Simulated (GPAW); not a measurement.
Crystal: MoSe2.

```xyz
6
Lattice="3.2880 0.0000 0.0000 -1.6440 2.8475 0.0000 0.0000 0.0000 12.9000" Properties=species:S:1:pos:R:3 pbc="T T T"
Mo    1.6440    0.9492    9.6750
Mo    0.0000    1.8983    3.2250
Se    1.6440    0.9492    4.8375
Se    0.0000    1.8983   11.2875
Se    1.6440    0.9492    1.6125
Se    0.0000    1.8983    8.0625
```

| Quantity | Value |
| --- | --- |
| Program | GPAW 26.7.0 |
| Task | relaxation of cell and atoms |
| Functional | AM05 |
| Potentials or basis | PAW data sets generated in the run's folder for this functional |
| Cutoff | 600 eV |
| Basis | pw |
| k mesh | 6 × 6 × 2 |
| Occupations | fermi-dirac, width 0.05 eV |
| Spin | no spin polarisation |

At the start: pressure 2.8 GPa; volume 20.13 Å³/atom.

Task: Where does the relaxation end?

Result: Over 15 steps the energy falls by 17.0 meV/atom and the volume is 22.53 Å³/atom (+11.9 %); space group P6_3/mmc (No. 194, to 0.05 Å).

Step by step:
| step | energy change (eV) | largest force (eV/Å) | pressure (GPa) | volume (Å³) |
| --- | --- | --- | --- | --- |
| 1 | 0.0000 | 0.6693 | 2.83 | 120.78 |
| 2 | -0.0303 | 0.4252 | 1.61 | 121.08 |
| 3 | -0.0547 | 0.0118 | -0.53 | 121.60 |
| 4 | -0.0560 | 0.0396 | -0.60 | 121.58 |
| 5 | -0.0625 | 0.1333 | -0.57 | 121.20 |
| 6 | -0.0657 | 0.1226 | -0.12 | 120.82 |
| 7 | -0.0673 | 0.0621 | 0.43 | 120.57 |
| 8 | -0.0678 | 0.0275 | 0.62 | 120.56 |
| 9 | -0.0687 | 0.0158 | 0.82 | 120.68 |
| 10 | -0.0707 | 0.0738 | 1.05 | 121.09 |
| 11 | -0.0748 | 0.1401 | 1.22 | 122.17 |
| 12 | -0.0818 | 0.1736 | 1.15 | 124.25 |
| 13 | -0.0910 | 0.1308 | 0.74 | 127.47 |
| 14 | -0.0980 | 0.0428 | 0.26 | 131.15 |
| 15 | -0.1020 | 0.0001 | 0.05 | 135.17 |

Final structure:
```yaml
crystal:
  lattice:
    - [3.26393, 0.00000, 0.00000]
    - [-1.63196, 2.82664, 0.00000]
    - [0.00000, 0.00000, 14.65070]
  atoms:
    - { symbol: Mo, position: [0.66667, 0.33333, 0.75000] }
    - { symbol: Mo, position: [0.33333, 0.66667, 0.25000] }
    - { symbol: Se, position: [0.66667, 0.33333, 0.36334] }
    - { symbol: Se, position: [0.33333, 0.66667, 0.86334] }
    - { symbol: Se, position: [0.66667, 0.33333, 0.13666] }
    - { symbol: Se, position: [0.33333, 0.66667, 0.63666] }
```

Caveat: the k mesh is coarse; the real-space grid changes only in steps as the cell moves; this functional lacks dispersion, which binds the layers, so the pressure and a relaxed spacing across them are unreliable; the volume moved by +12 % from the deposited cell, more than functionals usually miss.

Time and hardware: the AM05 cell relaxation behind this (6 atoms in its input) took 15 min (wall time) on one thread of Intel Xeon Platinum 8259CL (Skylake/Cascade Lake). The host was shared, so the time is rough.
